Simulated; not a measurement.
# Pb on a Si site in Si

Level of theory: PBEsol, no spin polarisation, scalar-relativistic; plane waves to 420 eV (PAW set soft_2), k-mesh 2×2×2 shifted by half a step.

The relaxed host crystal (Kohn–Sham gap 0.46 eV):

```xyz
2
Lattice="0.0000 2.7169 2.7169 2.7169 0.0000 2.7169 2.7169 2.7169 0.0000" Properties=species:S:1:pos:R:3 pbc="T T T"
Si    1.3585    1.3585    1.3585
Si    0.0000    0.0000    0.0000
```

Supercell of 32 atoms, rows of the matrix [[-1,-1,-1],[-1,-1,3],[-1,3,-1]] times the cell vectors; Pb on a Si site at (0.250, 0.250, 0.250) in fractions of the cell above. Atoms are relaxed at the host's cell.

Distances from the Pb atom (Å), by shell of the perfect crystal:

```csv
shell,perfect crystal,"relaxed, charge 0"
4 Si,2.35,2.57
```

```tsv
charge	gap of the cell on the mesh (eV)	carriers
0	0.96	none in the bands
```

On this mesh the host's own supercell has a gap of 1.27 eV.

Formation energy of the neutral defect: 1.43 eV, taking atoms from and to the elements' standard states (no corrections for gases), so it belongs to those chemical potentials alone.

Relaxed cell at charge 0:

```
Si Pb_Si charge 0
1.0
    -5.4338   -5.4338   -5.4338
     5.4338    5.4338   -5.4338
     5.4338   -5.4338    5.4338
Pb Si
1 31
Direct
  0.5000 0.7500 0.5000
  0.5000 0.4968 0.7532
  0.2468 0.7500 0.7532
  0.5000 0.2500 0.0000
  0.2468 0.4968 0.9936
  0.0000 0.7500 0.0000
  0.5000 0.0032 0.2468
  0.2468 0.2436 0.2468
  0.9936 0.4968 0.2468
  0.7532 0.7500 0.2468
  0.2468 0.0032 0.5000
  0.0000 0.2500 0.5000
  0.7532 0.4968 0.5000
  0.0064 0.0032 0.7532
  0.7532 0.2564 0.7532
  0.7532 0.0032 0.0064
  0.7728 0.7500 0.5000
  0.7516 0.5034 0.7516
  0.5000 0.7500 0.7728
  0.7466 0.2483 0.9983
  0.5000 0.4984 0.0017
  0.2484 0.7500 0.0017
  0.7516 0.0016 0.2534
  0.5000 0.2517 0.2484
  0.2272 0.4772 0.2272
  0.0017 0.7500 0.2484
  0.5000 0.0228 0.5000
  0.2484 0.2517 0.5000
  0.0017 0.4984 0.5000
  0.2534 0.0016 0.7516
  0.9983 0.2483 0.7466
  0.9983 0.9966 0.9983
```

Caveats: semilocal functionals make gaps too small, which shifts levels too; small supercell, so energies and levels can be off by tenths of an eV; the atoms kept the symmetry of the start, so a distorted state could lie lower.

Timing: 4 of the runs behind this (inputs of 2 to 32 atoms) needed 0.72 to 9.8 s of wall time each, on 8 threads of Arm Neoverse V2. Among them: PBEsol cell relaxation (2 atoms), 0.72 s; PBEsol single point (32 atoms), 2.3 s; PBEsol relaxation (32 atoms), 9.8 s. Launch command: `dft run input.yaml --threads 8 --pin off --max-ram 16384MiB --backend cpu --events-out ev --progress --plain --runs-dir out`. Each time covers all that its run computed. The machines were shared with other jobs. The program was a development build.
